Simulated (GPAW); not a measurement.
The system is TiCo3.

```
Co Ti
1.0
     3.57100    0.00000    0.00000
     0.00000    3.57100    0.00000
     0.00000    0.00000    3.57100
Co Ti
3 1
Direct
  0.50000 0.50000 0.00000
  0.50000 0.00000 0.50000
  0.00000 0.50000 0.50000
  0.00000 0.00000 0.00000
```

```yaml
Program: GPAW 26.7.0
Task: relaxation of cell and atoms
Functional: PBEsol
Dispersion: D4
Potentials_or_basis: PAW data sets generated in the run's folder for this functional
Cutoff: 600 eV
Basis: pw
k_mesh: 6 × 6 × 6
Occupations: fermi-dirac, width 0.05 eV
Spin: collinear spin, ferromagnetic start
Starting_moments: "[2.0, 2.0, 2.0, 1.0] μB"
```

At the start: pressure -6.3 GPa; volume 11.38 Å³/atom.

Problem. How do energy, volume and symmetry change on relaxing?

Solution. Over 3 steps the energy falls by 3.0 meV/atom and the volume is 11.03 Å³/atom (-3.1 %); space group Pm-3m (No. 221, to 0.05 Å); moment 2.37 μB per cell.

The path:
```csv
step,energy change (eV),largest force (eV/Å),pressure (GPa),volume (Å³)
1,0.0000,0.0000,-6.34,45.54
2,-0.0056,0.0000,-5.39,45.32
3,-0.0121,0.0000,0.02,44.13
```

Final structure:
```xyz
4
Lattice="3.5339 0.0000 0.0000 0.0000 3.5339 0.0000 0.0000 0.0000 3.5339" Properties=species:S:1:pos:R:3 pbc="T T T"
Co    1.7670    1.7670    0.0000
Co    1.7670    0.0000    1.7670
Co    0.0000    1.7670    1.7670
Ti    0.0000    0.0000    0.0000
```

Caveat: each step starts from the last one's moments, so a moment once lost doesn't come back; the real-space grid changes only in steps as the cell moves; pairwise dispersion overbinds metals, which lowers pressure and volume.

The PBEsol+D4 cell relaxation behind this (4 atoms in its input) needed 2.7 min on one thread of Arm Neoverse V2. The host was shared with other jobs.
